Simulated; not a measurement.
**Energy ranking of Ti₃SnC₂ structures**

Level of theory: DFT r2SCAN, scalar-relativistic, plane waves, PAW. Settings: cutoff 500 eV, Γ-centred meshes no coarser than 0.19 Å⁻¹ for metals and 0.3 Å⁻¹ for insulators (2π included), Gaussian smearing.

All energies are static (0 K, no zero-point motion). Only the structures computed here compete, so a lower one can exist. For metals, differences of a few meV/atom aren't resolved. No run is spin-polarised.

```csv
#,started from,space group,atoms,V (Å³/atom),ΔE (meV/atom),gap on mesh (eV)
1,database cell,P6_3/mmc (No. 194),12,13.3,0,0.00
2,sites of a reported ZrCo3B2 cell,P6/mmm (No. 191),6,13.6,559,0.00
```

The lowest structure: Space group P6_3/mmc (No. 194), hexagonal, a = 3.138 Å, c = 18.670 Å. Ti on Wyckoff site a (2 atoms of the primitive cell) is coordinated by 6 C at 2.22 Å; Ti on Wyckoff site f (4 atoms of the primitive cell) is coordinated by 3 C at 2.09 Å; Sn is coordinated by 6 Ti at 2.96 Å and 6 Sn at 3.14 Å; C has 6 Ti at 2.09–2.22 Å. Its energy against the elements is -0.89 eV/atom. Energies over the elements count from the lowest elemental structures computed at the same level, with no empirical corrections.

```xyz
12
Lattice="3.1381 0.0000 0.0000 -1.5690 2.7177 0.0000 0.0000 0.0000 18.6699" Properties=species:S:1:pos:R:3 pbc="T T T"
Ti    0.0000    0.0000    0.0000
Ti    0.0000    1.8118    2.3252
Ti    0.0000    1.8118    7.0097
Ti    0.0000    0.0000    9.3349
Ti    1.5690    0.9059   11.6602
Ti    1.5690    0.9059   16.3447
Sn    0.0000    0.0000    4.6675
Sn    0.0000    0.0000   14.0024
C     0.0000    1.8118   17.3921
C     1.5690    0.9059    1.2778
C     1.5690    0.9059    8.0571
C     0.0000    1.8118   10.6128
```

The second: Space group P6/mmm (No. 191), hexagonal, a = 5.630 Å, c = 2.976 Å. Ti has 4 C at 2.20 Å; Sn is coordinated by 2 Sn at 2.98 Å, 12 Ti at 3.18 Å and 6 C at 3.25 Å; around C lie 6 Ti at 2.20 Å.

Timing: 8 of the runs behind this (inputs of 2 to 12 atoms) needed 5.5 s to 6 min of wall time each (median 41 s), on 1 to 4 threads of Arm Neoverse V1 or Arm Neoverse V2 (where recorded). Launch command of the longest: `dft run input.yaml --threads 1 --pin off --max-ram 2560MiB --backend cpu --events-out ev --progress --plain --runs-dir out`. Some hosts were shared, and the program was a development build.
